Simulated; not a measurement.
SrC2 (I4/mmm) from a database of computed structures, relaxed with r2SCAN: the symmetry is I4/mmm (No. 139, tetragonal); conventional cell a = 4.101 Å, c = 6.806 Å, 19.08 Å³ an atom. Sr has 10 C at 2.78–2.97 Å; C has 1 C at 1.25 Å and 5 Sr at 2.78–2.97 Å. One-shot G0W0@r2SCAN on a 4×4×4 mesh (contour deformation, no spin-orbit coupling), from an r2SCAN gap of 2.025 eV over the mesh points (the G0W0 gap is indirect on the mesh); the number N of bands summed and the screening cutoff rise together. (Simulation; spin polarisation is off.)

```tsv
N	cutoff (eV)	1000/N	G0W0 gap (eV)
101	80	9.901	3.617
224	140	4.464	3.770
```

Lay a straight line in 1000/N through these rows.
The slope is -0.0281 eV per unit of 1000/N and the intercept 3.896 eV.

Predict the gap at N = 404 (210 eV).
3.896 + (-0.0281) × 2.475 = 3.826 eV; the run gives 3.860 eV, +0.034 eV from the line.

With that run's result added, what limit do the last two rows suggest?
Their slope is (3.860 − 3.770)/(2.475 − 4.464) = -0.0452, which meets 1/N = 0 at 3.97 eV, against 3.896 eV from the first line. The slope steepens, so 1/N isn't yet asymptotic and the true limit probably lies higher still; the k mesh isn't extrapolated.

Timing: 3 timed runs behind this (inputs of 3 atoms) needed 13 s to 2.7 min of wall time each, on 2 threads of AMD EPYC 7B13 (Zen 3). Launch command: `dft run input.yaml --threads 2 --pin off --max-ram 3686MiB --backend cpu --events-out ev --progress --plain --runs-dir out`. The hosts were shared, and the program was a development build.
